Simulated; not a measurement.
The cell is the one relaxed in the Materials Project (mp-117), not relaxed further here; entries there can be hypothetical.

Input and log of a run on Sn: DFT, r2SCAN, all-electron LAPW, scalar-relativistic.

Command: `dft run input.yaml --threads 1 --pin off --max-ram 2048MiB --backend cpu --events-out ev --progress --plain --runs-dir out` The run took 27 s on 1 thread of Arm Neoverse V1, with other jobs on the host.

```yaml
crystal:
  lattice:
    - [0.0, 3.284986997, 3.284986997]
    - [3.284986997, 0.0, 3.284986997]
    - [3.284986997, 3.284986997, 0.0]
  atoms:
    - { symbol: Sn, position: [0.5, 0.5, 0.5] }
    - { symbol: Sn, position: [0.75, 0.75, 0.75] }
kpoints:
  mp_grid: { grid: [9, 9, 9] }
  band_path:
    path:
      - [0.0, 0.0, 0.0]
      - [0.5, 0.0, 0.5]
      - [0.625, 0.25, 0.625]
      - [0.375, 0.375, 0.75]
      - [0.0, 0.0, 0.0]
      - [0.5, 0.5, 0.5]
      - [0.5, 0.25, 0.75]
      - [0.5, 0.0, 0.5]
    npoints: 14
scf:
  occupations: { method: fermi_dirac, width: 0.08 }
hamiltonian:
  xc: r2scan
  pseudopotentials: { kind: all_electron, lapw: { basis_error: 0.001 } }
output:
  forces: true
  stress: true
  eigenvalues: true
  populations: true
  dos: { projected: true, de: 0.2, e_range: [-14, 8] }
```

The log:

```
Sn: projections on atomic orbitals take those of the free atom 1s2 2s2 2p6 3s2 3p6 3d10 4s2 4p6 4d10 5s2 5p2, of charge +0.00 (hamiltonian.pseudopotentials.projection_atoms)
LAPW: plane waves up to 8.048 Å⁻¹, error target 1.0e-3 eV per atom; small_component_spin mean_spin; Sn in spheres of 1.422 Å, 22 of its electrons in bands, Dirac shells []
Engine: dft
Pseudopotentials: kind: all_electron
Pseudopotential: Sn, LAPW, valence charge 22, Koelling and Harmon's equation, gaussian nucleus
Functional definition: r2SCAN
  parameter k0 = 0.174
  parameter k1 = 0.065
  parameter a1 = 4.9479
  exchange = r2scan_x(k0 = k0, k1 = k1, a1 = a1)
  correlation = r2scan_c
Crystal: 2 atoms, lattice volume = 70.898 Å³
Basis set: ecut = 246.77880001063508 eV, 609 PW (Γ), exchange–correlation at level 3
Bands: 27, of which v1, the nominal top of the filled ones, is band 22 counted from 1 (21 counted from 0)
Symmetry: 48 space group operations
Space group: Fd-3m (ITA 227), of the structure as read, at distance tolerance 4.1e-5 Å
k-points: 35 of 729
Non-local potential: Sn, projectors of the file, none
Initial density: superposition of atomic densities (chi_scale 0.1, normalization cell)
Initial wavefunctions: plane waves of lowest kinetic energy (no species holds an atomic orbital)
Functional: x = r2scan, c = r2scan; τ floored in thin density (d = 2e-4 eV/Å³)
iter 1 solved again at ethr=6.39e-4 eV; its pass at ethr=1.00e-1 eV (dr2=2.81e-1 eV) is discarded
SCF iter   1: F=—  HF=-336225.604032 eV  |F-HF|=—  |Δ(HF+E_count)|=         —  Δρ=1.76e-2  dr2=2.83e-1  dr2_τ=3.33e-3  ethr=6.39e-4  ⟨swp⟩=2.9  Hψ=6061  notcnv=0
preconditioner: auto → none  [insulator: Δε(μ)=0.232 eV  Ē_g=21.550 eV  σ=0.080 eV  W_gap=0.54  n_scr=14 (ndim 8)  ℏωp=23.3 eV  f_vac=0.126  D(μ)=0.16/eV (n_scr^D=0)  ε∞_Penn≈2.2]
SCF iter   2: F=—  HF=-336225.644826 eV  |F-HF|=—  |Δ(HF+E_count)|=   4.08e-2  Δρ=8.67e-3  dr2=6.56e-2  dr2_τ=3.49e-2  ethr=6.39e-4  ⟨swp⟩=2.0  Hψ=2791  notcnv=0
iter 3 solved again at ethr=8.24e-7 eV; its pass at ethr=1.49e-4 eV (dr2=3.63e-4 eV) is discarded
SCF iter   3: F=—  HF=-336225.662846 eV  |F-HF|=—  |Δ(HF+E_count)|=   1.80e-2  Δρ=7.92e-4  dr2=3.68e-4  dr2_τ=3.80e-2  ethr=8.24e-7  ⟨swp⟩=2.5  Hψ=4751  notcnv=0
SCF iter   4: F=—  HF=-336225.661520 eV  |F-HF|=—  |Δ(HF+E_count)|=         —  Δρ=2.54e-4  dr2=3.44e-5  dr2_τ=6.54e-6  ethr=8.24e-7  ⟨swp⟩=3.0  Hψ=2743  notcnv=0
the basis was enlarged: its passes take 517.5 KiB over the memory plan, 1 of 1 planned eigensolver slots
SCF iter   5: F=—  HF=-336225.661627 eV  |F-HF|=—  |Δ(HF+E_count)|=   1.07e-4  Δρ=6.25e-5  dr2=2.24e-6  dr2_τ=1.04e-7  ethr=7.83e-8  ⟨swp⟩=3.0  Hψ=2775  notcnv=0
SCF iter   6: F=-336225.661631 eV  HF=-336225.661631 eV  |F-HF|=1.11e-8  |Δ(HF+E_count)|=   4.10e-6  Δρ=2.87e-6  dr2=1.06e-8  dr2_τ=4.00e-8  ethr=5.10e-9  ⟨swp⟩=3.0  Hψ=2775  notcnv=0
SCF 1 converged in 6 iterations: F = -336225.661631 eV  dr2 = 1.06e-8
NSCF: frozen V_eff on 99 k-points
SCF converged after 6 iterations
Free energy (F): -336225.661631 eV
Harris-Foulkes:  -336225.661631 eV  (|F-HF|=1.11e-8)
Internal energy: -336225.658571 eV  (E = F + TS)
E sigma→0 (E₀):  -336225.660101 eV
Entropy (-TS):   -0.003061 eV (-1.530 meV/atom)
Fermi energy:    9.547825 eV
--- Per-component energies (eV) ---
  E_band       = -1647.273629
  E_kinetic    = 353589.108193
  E_xc         = -9043.994763
  E_electrostatic = -680770.772002  (all electrons and nuclei)
  E_smearing   = -0.003061  (= −TS)
  E_closure    = 0.000000  (closes the sum)
  Σ components = -336225.661631   (vs F -336225.661631, Δ=0.00e0)
  Basis errors (estimates in eV, not in F): energy 4.6e-4 per atom: plane waves 4.2e-4 (2.4e-4 summed), levels above the bands 1.1e-37, relativity 2.1e-7, radial functions 4.4e-5, core shells 4.0e-8; eigenvalues (radial functions only) 3.1e-7; not estimated: angular momenta, meshes, grids; target (lapw.basis_error) 1.0e-3; muffin-tin radii Sn 1.422 Å
--- Forces (eV/Å), atoms counted from 1 ---
  atom   1  Sn    -0.00000000    -0.00000000    -0.00000000
  atom   2  Sn     0.00000000     0.00000000    -0.00000000
  max |Σ_I F_I| component: 2.31e-18 eV/Å
--- Stress (GPa, compression-positive) ---
       -0.038829      -0.000000       0.000000
       -0.000000      -0.038829       0.000000
        0.000000       0.000000      -0.038829
  P = ⅓ Tr σ = -0.0388 GPa (-0.388 kbar)
--- Band table (eV; the first three rows and the last of 35) ---
  k-point 0: bands = ["-123.4666", "-123.4638", "-78.2185", "-78.2185", "-78.2185", "-78.2053", "-78.2053", "-78.2053", "-12.8303", "-12.8303", "-12.8303", "-12.7719", "-12.7719", "-12.4763", "-12.4763", "-12.4763", "-12.4651", "-12.4651", "-1.3148", "8.9405", "9.5652", "9.5652", "9.5652", "11.7795", "11.7795", "11.7795", "14.9272"]
  k-point 1: bands = ["-123.4666", "-123.4639", "-78.2186", "-78.2186", "-78.2183", "-78.2055", "-78.2052", "-78.2052", "-12.8390", "-12.8390", "-12.8275", "-12.7599", "-12.7599", "-12.4935", "-12.4935", "-12.4798", "-12.4499", "-12.4499", "-1.1933", "7.5360", "9.3331", "9.3331", "10.1716", "12.0816", "12.0816", "12.3435", "15.5159"]
  k-point 2: bands = ["-123.4664", "-123.4641", "-78.2188", "-78.2188", "-78.2179", "-78.2059", "-78.2049", "-78.2049", "-12.8522", "-12.8522", "-12.8201", "-12.7386", "-12.7386", "-12.5128", "-12.5128", "-12.4890", "-12.4353", "-12.4353", "-0.8392", "5.8176", "8.9099", "8.9099", "10.0508", "12.6024", "12.6024", "13.8026", "16.2210"]
  k-point 34: bands = ["-123.4654", "-123.4650", "-78.2202", "-78.2200", "-78.2130", "-78.2108", "-78.2038", "-78.2036", "-12.8981", "-12.8921", "-12.7207", "-12.6694", "-12.6475", "-12.6050", "-12.6017", "-12.5616", "-12.3905", "-12.3847", "1.4280", "2.3607", "6.2947", "6.7704", "12.7296", "12.8490", "13.5472", "14.7882", "17.8945"]
--- Löwdin populations: 2 sites ---
  site symbol       q [e]
     0     Sn     49.9784
     1     Sn     49.9784
  spilling = 0.000432 (of n_electrons = 100.000000)
```
